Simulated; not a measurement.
## Two inputs for PbSeO4

This input was run with an electronic-structure code:

```yaml
crystal:
  lattice:
    - [6.954, 0.0, 0.0]
    - [0.0, 7.407, 0.0]
    - [-5.3276724833, 0.0, 6.966690377]
  atoms:
    - { symbol: Pb, position: [0.18593, 0.14932, 0.78402], spin: 0.2 }
    - { symbol: Pb, position: [0.81407, 0.64932, 0.71598], spin: 0.2 }
    - { symbol: Pb, position: [0.81407, 0.85068, 0.21598], spin: 0.2 }
    - { symbol: Pb, position: [0.18593, 0.35068, 0.28402], spin: 0.2 }
    - { symbol: Se, position: [0.686, 0.16362, 0.80405], spin: 0.2 }
    - { symbol: Se, position: [0.314, 0.66362, 0.69595], spin: 0.2 }
    - { symbol: Se, position: [0.314, 0.83638, 0.19595], spin: 0.2 }
    - { symbol: Se, position: [0.686, 0.33638, 0.30405], spin: 0.2 }
    - { symbol: O, position: [0.8093, 0.0057, 0.7603], spin: 0.2 }
    - { symbol: O, position: [0.1907, 0.5057, 0.7397], spin: 0.2 }
    - { symbol: O, position: [0.1907, 0.9943, 0.2397], spin: 0.2 }
    - { symbol: O, position: [0.8093, 0.4943, 0.2603], spin: 0.2 }
    - { symbol: O, position: [0.8662, 0.3396, 0.8804], spin: 0.2 }
    - { symbol: O, position: [0.1338, 0.8396, 0.6196], spin: 0.2 }
    - { symbol: O, position: [0.1338, 0.6604, 0.1196], spin: 0.2 }
    - { symbol: O, position: [0.8662, 0.1604, 0.3804], spin: 0.2 }
    - { symbol: O, position: [0.6599, 0.1102, 0.9748], spin: 0.2 }
    - { symbol: O, position: [0.3401, 0.6102, 0.5252], spin: 0.2 }
    - { symbol: O, position: [0.3401, 0.8898, 0.0252], spin: 0.2 }
    - { symbol: O, position: [0.6599, 0.3898, 0.4748], spin: 0.2 }
    - { symbol: O, position: [0.4075, 0.2083, 0.6194], spin: 0.2 }
    - { symbol: O, position: [0.5925, 0.7083, 0.8806], spin: 0.2 }
    - { symbol: O, position: [0.5925, 0.7917, 0.3806], spin: 0.2 }
    - { symbol: O, position: [0.4075, 0.2917, 0.1194], spin: 0.2 }
kpoints:
  mp_grid: { grid: [6, 5, 5] }
scf:
  occupations: { method: fermi_dirac, width: 0.02 }
hamiltonian:
  xc: pbe
  pseudopotentials: { kind: paw }
output:
  forces: true
  stress: true
  populations: true
  efg: { quadrupole_moments_barn: { O: -0.02558 }, contact_densities: true }
magnetization:
  spin_polarized: true
total_charge: 1
```

```sh
dft run input.yaml --threads 4 --pin off --max-ram 8192MiB --backend cpu --events-out ev --progress --plain --runs-dir out
```

It converged. Of its output the block on the nuclei alone is shown, without the SCF iterations, energies, forces and stress (one atom of each set):

```
--- PAW observables at the nuclei: V_zz in 10²¹ V/m², potentials from the cell's mean, atoms counted from 1 ---
  atom   1  Pb V_zz =    +4.994456   η = 0.3794   by run symmetry: allowed
            electrostatic potential = -17476.263008 V   contact ρ = 16532825.752411 e/Å³   contact ρ_s (e/Å³): all electrons +0.004044, valence +0.004104
  atom   5  Se V_zz =    +1.780333   η = 0.7729   by run symmetry: allowed
            electrostatic potential = -4706.267597 V   contact ρ = 262847.058233 e/Å³   contact ρ_s (e/Å³): all electrons -0.000028, valence -0.000026
  atom   9  O  V_zz =   +16.163967   η = 0.1810   by run symmetry: allowed   C_q = -9.9978 MHz
            electrostatic potential = -623.045728 V   contact ρ = 2160.302959 e/Å³   contact ρ_s (e/Å³): all electrons +0.000014, valence +0.000023
  atom  13  O  V_zz =   +15.242853   η = 0.2976   by run symmetry: allowed   C_q = -9.4280 MHz
            electrostatic potential = -622.968944 V   contact ρ = 2160.384411 e/Å³   contact ρ_s (e/Å³): all electrons +0.000007, valence +0.000020
  atom  17  O  V_zz =   +15.777676   η = 0.1704   by run symmetry: allowed   C_q = -9.7588 MHz
            electrostatic potential = -622.995667 V   contact ρ = 2160.229464 e/Å³   contact ρ_s (e/Å³): all electrons +0.000009, valence +0.000018
  atom  21  O  V_zz =   +15.734509   η = 0.2637   by run symmetry: allowed   C_q = -9.7321 MHz
            electrostatic potential = -623.023445 V   contact ρ = 2160.383138 e/Å³   contact ρ_s (e/Å³): all electrons +0.000004, valence +0.000011
```

Task: Can these gradients be trusted, and how do they compare with a run on standard settings?

Result: Only as results of these settings. Against the standard input the change is `magnetization`: not typed → {spin_polarized: true}; `kpoints.mp_grid.grid`: [5, 4, 4] → [6, 5, 5]; `total_charge`: not typed → 1. A site carries the number of its first atom; V_zz in 10²¹ V/m².

```csv
site,V_zz standard,η standard,V_zz here,η here
Pb,4.79,0.40,4.99,0.38
Se,1.80,0.66,1.78,0.77
O9,16.50,0.14,16.16,0.18
O13,15.99,0.20,15.24,0.30
O17,16.01,0.15,15.78,0.17
O21,16.41,0.18,15.73,0.26
```

The largest change of V_zz is on O13, from 15.99 to 15.24. In per cent, |V_zz| changes by +4 on Pb, -5 to -1 on O (all sites that start above 2). The changed cell holds a charge of +1 on a uniform background, so it isn't the neutral crystal. The gap no longer holds the Fermi energy in the changed run, so its gradients also hang on the k-mesh and the smearing. SCF iterations: 8 and 22. New warnings: seeded moment not kept.

On the reference run: The calculated pressure of 7 GPa (PBE) comes partly from the unrelaxed atoms: it is 3.4 GPa once they are relaxed in the same cell. The largest force is 1.3 eV/Å, so the atoms aren't at the calculated equilibrium and relaxing them would move these values. Spin–orbit coupling is left out, which by the program's warning shifts gradients at and beside heavy atoms such as Pb by some per cent, and by up to a factor of two.

Timing: 3 timed runs behind this (inputs of 24 atoms) took 35 s to 2.8 min of wall time each, on 4 threads of Arm Neoverse V2. The hosts were shared, and the program was a development build.
